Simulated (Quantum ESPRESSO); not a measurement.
# HfB (P1) in Quantum ESPRESSO: convergence with density cutoff

Aim: find how far density cutoff must go before the results for HfB settle, at PBEsol. This setting moves, with any that are tied to it; all else stays.

Everything below comes from runs of Quantum ESPRESSO 7.5. Logs are shortened: lines on timing, memory, paths and dates and some standing lists are left out, and cuts for length are marked.

### Step 1. The cell of the first run

The typed cell holds 2 atoms: a = 3.267 Å, b = 3.267 Å, c = 3.267 Å, α = 60.00°, β = 60.00°, γ = 60.00°.

The cell isn't the ideal one: atoms moved at random, drawn with an rms of 0.05 Å.

### Step 2. With density cutoff 180 Ry

The input, pw.in:

```
&CONTROL
  calculation = 'scf'
  prefix = 'pwscf'
  outdir = './tmp'
  pseudo_dir = './pseudo'
  tprnfor = .true.
  tstress = .true.
  disk_io = 'nowf'
/
&SYSTEM
  ibrav = 0
  nat = 2
  ntyp = 2
  ecutwfc = 45
  ecutrho = 180
  nbnd = 13
  occupations = 'smearing'
  smearing = 'gaussian'
  degauss = 0.00999582
/
&ELECTRONS
  conv_thr = 4d-10
  electron_maxstep = 120
  mixing_beta = 0.5
/
ATOMIC_SPECIES
Hf   178.4900 hf_pbesol_v1.uspp.F.UPF
B     10.8100 b_pbesol_v1.4.uspp.F.UPF
CELL_PARAMETERS angstrom
   0.0000000000    2.3100000000    2.3100000000
   2.3100000000    0.0000000000    2.3100000000
   2.3100000000    2.3100000000    0.0000000000
ATOMIC_POSITIONS crystal
Hf     0.4967940000    0.5114140000    0.5084570000
B     -0.0096450000   -0.0053920000   -0.0071830000
K_POINTS automatic
10 10 10 0 0 0
```

Potentials or basis: GBRV 1.5 PBEsol.

Command:

```
OMP_NUM_THREADS=1 pw.x -in pw.in > pw.out
```

Wall time 66 s (1 thread of Intel Xeon 6975P-C (Granite Rapids), shared host); peak memory 0.17 GiB.

Results:

| Property | Result |
| --- | --- |
| Free energy | -2244.0482 eV |
| Pressure | 25.6 GPa |
| Largest force | 1.172 eV/Å |
| Band gap on the k mesh | none (metal or under the smearing width) |

### Step 3. With density cutoff 225 Ry

pw.in, as its differences from that of step 2:

```diff
@@ -14,3 +14,3 @@
   ecutwfc = 45
-  ecutrho = 180
+  ecutrho = 225
   nbnd = 13
```

Potentials or basis: GBRV 1.5 PBEsol.

Command:

```
OMP_NUM_THREADS=1 pw.x -in pw.in > pw.out
```

It took 72 s on 1 thread of Intel Xeon 6975P-C (Granite Rapids), shared host; peak memory 0.18 GiB.

Results:

```
Free energy            : -2244.0500 eV
Pressure               : 25.7 GPa
Largest force          : 1.170 eV/Å
Band gap on the k mesh : none (metal or under the smearing width)
```

### Step 4. With density cutoff 270 Ry

pw.in, as its differences from that of step 3:

```diff
@@ -14,3 +14,3 @@
   ecutwfc = 45
-  ecutrho = 225
+  ecutrho = 270
   nbnd = 13
```

Command:

```
OMP_NUM_THREADS=1 pw.x -in pw.in > pw.out
```

Run time: 65 s. Hardware: 1 thread of Intel Xeon 6975P-C (Granite Rapids), shared host; peak memory 0.21 GiB.

What came out:

```
Free energy            : -2244.0489 eV
Pressure               : 25.7 GPa
Largest force          : 1.171 eV/Å
Band gap on the k mesh : none (metal or under the smearing width)
```

### Step 5. With density cutoff 315 Ry

pw.in, as its differences from that of step 4:

```diff
@@ -14,3 +14,3 @@
   ecutwfc = 45
-  ecutrho = 270
+  ecutrho = 315
   nbnd = 13
```

Command:

```
OMP_NUM_THREADS=1 pw.x -in pw.in > pw.out
```

Wall time 70 s (1 thread of Intel Xeon 6975P-C (Granite Rapids), shared host); peak memory 0.23 GiB.

Results:

```yaml
Free_energy: -2244.0497 eV
Pressure: 25.7 GPa
Largest_force: 1.171 eV/Å
Band_gap_on_the_k_mesh: none (metal or under the smearing width)
```

### Step 6. With density cutoff 360 Ry

pw.in, as its differences from that of step 5:

```diff
@@ -14,3 +14,3 @@
   ecutwfc = 45
-  ecutrho = 315
+  ecutrho = 360
   nbnd = 13
```

Potentials or basis: GBRV 1.5 PBEsol.

Command:

```
OMP_NUM_THREADS=1 pw.x -in pw.in > pw.out
```

Run time: 66 s. Hardware: 1 thread of Intel Xeon 6975P-C (Granite Rapids), shared host; peak memory 0.25 GiB.

It converged, with:

| Item | Value |
| --- | --- |
| Free energy | -2244.0493 eV |
| Pressure | 25.7 GPa |
| Largest force | 1.171 eV/Å |
| Band gap on the k mesh | none (metal or under the smearing width) |

### Step 7. With density cutoff 450 Ry

pw.in, as its differences from that of step 6:

```diff
@@ -14,3 +14,3 @@
   ecutwfc = 45
-  ecutrho = 360
+  ecutrho = 450
   nbnd = 13
```

Command:

```
OMP_NUM_THREADS=1 pw.x -in pw.in > pw.out
```

Wall time 69 s (1 thread of Intel Xeon 6975P-C (Granite Rapids), shared host); peak memory 0.31 GiB.

The run converged. Its results:

```
Free energy            : -2244.0493 eV
Pressure               : 25.7 GPa
Largest force          : 1.171 eV/Å
Band gap on the k mesh : none (metal or under the smearing width)
```

### Step 8. With density cutoff 540 Ry

pw.in, as its differences from that of step 7:

```diff
@@ -14,3 +14,3 @@
   ecutwfc = 45
-  ecutrho = 450
+  ecutrho = 540
   nbnd = 13
```

Command:

```
OMP_NUM_THREADS=1 pw.x -in pw.in > pw.out
```

Wall time 66 s (1 thread of Intel Xeon 6975P-C (Granite Rapids), shared host); peak memory 0.36 GiB.

Results (log left out):

```
Free energy            : -2244.0491 eV
Pressure               : 25.7 GPa
Largest force          : 1.171 eV/Å
Band gap on the k mesh : none (metal or under the smearing width)
```

### Step 9. With density cutoff 720 Ry

pw.in, as its differences from that of step 8:

```diff
@@ -14,3 +14,3 @@
   ecutwfc = 45
-  ecutrho = 540
+  ecutrho = 720
   nbnd = 13
```

Potentials or basis: GBRV 1.5 PBEsol.

Command:

```
OMP_NUM_THREADS=1 pw.x -in pw.in > pw.out
```

pw.out:

```text
This program is part of the open-source Quantum ESPRESSO suite
     for quantum simulation of materials; please cite
         "P. Giannozzi et al., J. Phys.:Condens. Matter 21 395502 (2009);
         "P. Giannozzi et al., J. Phys.:Condens. Matter 29 465901 (2017);
         "P. Giannozzi et al., J. Chem. Phys. 152 154105 (2020);
     in publications or presentations arising from this work. More details at

     G-vector sticks info
     --------------------
     sticks:   dense  smooth     PW     G-vecs:    dense   smooth      PW
     Sum        1891     475    151                54313     6855    1243

     Using Slab Decomposition

     bravais-lattice index     =            0
     lattice parameter (alat)  =       6.1734  a.u.
     unit-cell volume          =     166.3652 (a.u.)^3
     number of atoms/cell      =            2
     number of atomic types    =            2
     number of electrons       =        15.00
     number of Kohn-Sham states=           13
     kinetic-energy cutoff     =      45.0000  Ry
     charge density cutoff     =     720.0000  Ry
     scf convergence threshold =      4.0E-10
     mixing beta               =       0.5000
     number of iterations used =            8  plain     mixing
     Exchange-correlation= SLA  PW   PSX  PSC
                           (   1   4  10   8   0   0   0)

     celldm(1)=   6.173420  celldm(2)=   0.000000  celldm(3)=   0.000000
     celldm(4)=   0.000000  celldm(5)=   0.000000  celldm(6)=   0.000000

     crystal axes: (cart. coord. in units of alat)
               a(1) = (   0.000000   0.707107   0.707107 )
               a(2) = (   0.707107   0.000000   0.707107 )
               a(3) = (   0.707107   0.707107   0.000000 )

     reciprocal axes: (cart. coord. in units 2 pi/alat)
               b(1) = ( -0.707107  0.707107  0.707107 )
               b(2) = (  0.707107 -0.707107  0.707107 )
               b(3) = (  0.707107  0.707107 -0.707107 )

     PseudoPot. # 1 for Hf read from file:
     hf_pbesol_v1.uspp.F.UPF
     Pseudo is Ultrasoft + core correction, Zval = 12.0
     Generated by new atomic code, or converted to UPF format
     Using radial grid of  921 points,  8 beta functions with:
                l(1) =   0
                l(2) =   0
                l(3) =   0
                l(4) =   1
                l(5) =   1
                l(6) =   2
                l(7) =   2
                l(8) =   3
     Q(r) pseudized with  6 coefficients,  rinner =    1.200   1.200   1.200
                                                       1.200   1.200   1.200
                                                       1.200

     PseudoPot. # 2 for B  read from file:
     b_pbesol_v1.4.uspp.F.UPF
     Pseudo is Ultrasoft + core correction, Zval =  3.0
     Generated by new atomic code, or converted to UPF format
     Using radial grid of  781 points,  4 beta functions with:
                l(1) =   0
                l(2) =   0
                l(3) =   1
                l(4) =   1
     Q(r) pseudized with  8 coefficients,  rinner =    1.100   1.100   1.100

     atomic species   valence    mass     pseudopotential
     Hf               12.00   178.49000     Hf( 1.00)
     B                 3.00    10.81000     B ( 1.00)

     No symmetry found

   Cartesian axes

     site n.     atom                  positions (alat units)
         1        Hf     tau(   1) = (   0.7211577   0.7108198   0.7129107  )
         2        B      tau(   2) = (  -0.0088919  -0.0118992  -0.0106328  )

     number of k points=   504  Gaussian smearing, width (Ry)=  0.0100

     Number of k-points >= 100: set verbosity='high' to print them.

     Dense  grid:    54313 G-vectors     FFT dimensions: (  54,  54,  54)

     Smooth grid:     6855 G-vectors     FFT dimensions: (  27,  27,  27)

     Initial potential from superposition of free atoms

     starting charge      12.9997, renormalised to      15.0000

     negative rho (up, down):  1.231E-01 0.000E+00
     Starting wfcs are   17 randomized atomic wfcs

     Self-consistent Calculation

     iteration #  1     ecut=    45.00 Ry     beta= 0.50
     Davidson diagonalization with overlap
     ethr =  1.00E-02,  avg # of iterations =  2.7

     negative rho (up, down):  1.117E-01 0.000E+00

     total energy              =    -164.41024231 Ry
     estimated scf accuracy    <       2.56221159 Ry

     iteration #  2     ecut=    45.00 Ry     beta= 0.50
     Davidson diagonalization with overlap
     ethr =  1.00E-02,  avg # of iterations =  2.0

     negative rho (up, down):  1.114E-01 0.000E+00

     total energy              =    -164.92781663 Ry
     estimated scf accuracy    <       0.15224734 Ry

     iteration #  3     ecut=    45.00 Ry     beta= 0.50
     Davidson diagonalization with overlap
     ethr =  1.01E-03,  avg # of iterations =  1.8

     negative rho (up, down):  1.123E-01 0.000E+00

     total energy              =    -164.93221999 Ry
     estimated scf accuracy    <       0.01580328 Ry

     iteration #  4     ecut=    45.00 Ry     beta= 0.50
     Davidson diagonalization with overlap
     ethr =  1.05E-04,  avg # of iterations =  3.5

     negative rho (up, down):  1.130E-01 0.000E+00

     total energy              =    -164.93447611 Ry
     estimated scf accuracy    <       0.00045416 Ry

     iteration #  5     ecut=    45.00 Ry     beta= 0.50
     Davidson diagonalization with overlap
     ethr =  3.03E-06,  avg # of iterations =  3.4

     negative rho (up, down):  1.131E-01 0.000E+00

     total energy              =    -164.93454287 Ry
     estimated scf accuracy    <       0.00012375 Ry

     iteration #  6     ecut=    45.00 Ry     beta= 0.50
     Davidson diagonalization with overlap
     ethr =  8.25E-07,  avg # of iterations =  2.0

     negative rho (up, down):  1.131E-01 0.000E+00

     total energy              =    -164.93456927 Ry
     estimated scf accuracy    <       0.00000109 Ry

     iteration #  7     ecut=    45.00 Ry     beta= 0.50
     Davidson diagonalization with overlap
     ethr =  7.26E-09,  avg # of iterations =  2.0

     negative rho (up, down):  1.130E-01 0.000E+00

     total energy              =    -164.93456956 Ry
     estimated scf accuracy    <       0.00000022 Ry

     iteration #  8     ecut=    45.00 Ry     beta= 0.50
     Davidson diagonalization with overlap
     ethr =  1.48E-09,  avg # of iterations =  1.9

     negative rho (up, down):  1.130E-01 0.000E+00

     total energy              =    -164.93456958 Ry
     estimated scf accuracy    <       0.00000002 Ry

     iteration #  9     ecut=    45.00 Ry     beta= 0.50
     Davidson diagonalization with overlap
     ethr =  1.66E-10,  avg # of iterations =  2.0

     negative rho (up, down):  1.130E-01 0.000E+00

     total energy              =    -164.93456959 Ry
     estimated scf accuracy    <          1.3E-09 Ry

     iteration # 10     ecut=    45.00 Ry     beta= 0.50
     Davidson diagonalization with overlap
     ethr =  8.74E-12,  avg # of iterations =  2.0

     negative rho (up, down):  1.130E-01 0.000E+00

     End of self-consistent calculation

     Number of k-points >= 100: set verbosity='high' to print the bands.

     the Fermi energy is    14.8535 ev

!    total energy              =    -164.93456959 Ry
     estimated scf accuracy    <          4.1E-11 Ry
     smearing contrib. (-TS)   =      -0.00074778 Ry
     internal energy E=F+TS    =    -164.93382181 Ry

     The total energy is F=E-TS. E is the sum of the following terms:
     one-electron contribution =     -10.01490742 Ry
     hartree contribution      =      12.84192352 Ry
     xc contribution           =     -78.46137284 Ry
     ewald contribution        =     -89.29946507 Ry

     convergence has been achieved in  10 iterations

     negative rho (up, down):  1.130E-01 0.000E+00

     Forces acting on atoms (cartesian axes, Ry/au):

     atom    1 type  1   force =    -0.03256470   -0.02192967   -0.02310879
     atom    2 type  2   force =     0.03256470    0.02192967    0.02310879

     Total force =     0.064426     Total SCF correction =     0.000001

     Computing stress (Cartesian axis) and pressure

     negative rho (up, down):  1.130E-01 0.000E+00
          total   stress  (Ry/bohr**3)                   (kbar)     P=      256.72
   0.00178523  -0.00003617  -0.00003812          262.62       -5.32       -5.61
  -0.00003617   0.00172218  -0.00002571           -5.32      253.34       -3.78
  -0.00003812  -0.00002571   0.00172808           -5.61       -3.78      254.21

=------------------------------------------------------------------------------=
   JOB DONE.
=------------------------------------------------------------------------------=
```

Wall time 70 s (1 thread of Intel Xeon 6975P-C (Granite Rapids), shared host); peak memory 0.5 GiB.

Results:

* Free energy: -2244.0491 eV
* Pressure: 25.7 GPa
* Largest force: 1.171 eV/Å
* Band gap on the k mesh: none (metal or under the smearing width)

### Step 10. Result

| density cutoff | energy less the tightest run, at zero smearing (meV/atom) | pressure (GPa) | SCF cycles | CPU time (s) | peak memory (GiB) |
| --- | --- | --- | --- | --- | --- |
| 180 Ry | 0.46 | 25.63 | 10 | 66 | 0.17 |
| 225 Ry | -0.42 | 25.70 | 10 | 72 | 0.18 |
| 270 Ry | 0.10 | 25.67 | 10 | 65 | 0.21 |
| 315 Ry | -0.27 | 25.67 | 10 | 70 | 0.23 |
| 360 Ry | -0.06 | 25.69 | 10 | 66 | 0.25 |
| 450 Ry | -0.09 | 25.68 | 10 | 69 | 0.31 |
| 540 Ry | 0.01 | 25.67 | 10 | 66 | 0.36 |
| 720 Ry | 0.00 | 25.67 | 10 | 70 | 0.5 |

Against the tightest run, the energy stays within 1 meV/atom from 180 Ry on; the pressure stays within 0.1 GPa from 180 Ry on. The tightest run that finished is the yardstick and may itself not be fully converged.
